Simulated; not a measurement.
The system is CsBr.

```
CELL_PARAMETERS angstrom
4.32562 0.00000 0.00000
0.00000 4.32562 0.00000
0.00000 0.00000 4.32562
ATOMIC_POSITIONS crystal
Cs 0.00000 0.00000 0.00000
Br 0.50000 0.50000 0.50000
```

The cell comes from a database or a generator and needn't be the stable form of this composition.

```yaml
Program: an electronic-structure code
Task: relaxation of cell and atoms
Functional: revPBE
Potentials_or_basis: all-electron LAPW, scalar-relativistic
Basis_error_allowed: 0.001 eV/atom
k_mesh: 6 × 6 × 6
Occupations: fermi-dirac, width 0.05 eV
Spin: no spin polarisation
```

At the start: volume 40.47 Å³/atom.

Problem. How do energy, volume and symmetry change on relaxing?

Solution. Over 5 steps the energy falls by 30.2 meV/atom and the volume is 46.56 Å³/atom (+15.0 %); space group Pm-3m (No. 221, to 0.05 Å).

The path:
```
step  energy change (eV)  largest force (eV/Å)  volume (Å³)
   1              0.0000                0.0000        80.94
   2             -0.0344                0.0000        84.85
   3             -0.0591                0.0000        91.40
   4             -0.0603                0.0000        93.11
   5             -0.0603                0.0000        93.11
```

Final structure:
```
Cs Br
1.0
     4.53251    0.00000    0.00000
     0.00000    4.53251    0.00000
     0.00000    0.00000    4.53251
Cs Br
1 1
Direct
  0.00000 0.00000 0.00000
  0.50000 0.50000 0.50000
```

Caveat: the volume moved by over 15 %.

Timing: the revPBE cell relaxation behind this (2 atoms in its input) took 13 s of wall time on one thread of Arm Neoverse V2, with a peak memory of 0.25 GiB. Command: `dft run input.yaml --threads 1 --pin off --max-ram 3072MiB --backend cpu --events-out ev --progress --plain --runs-dir out`. The host was shared, so the time is rough. The program was a development build.
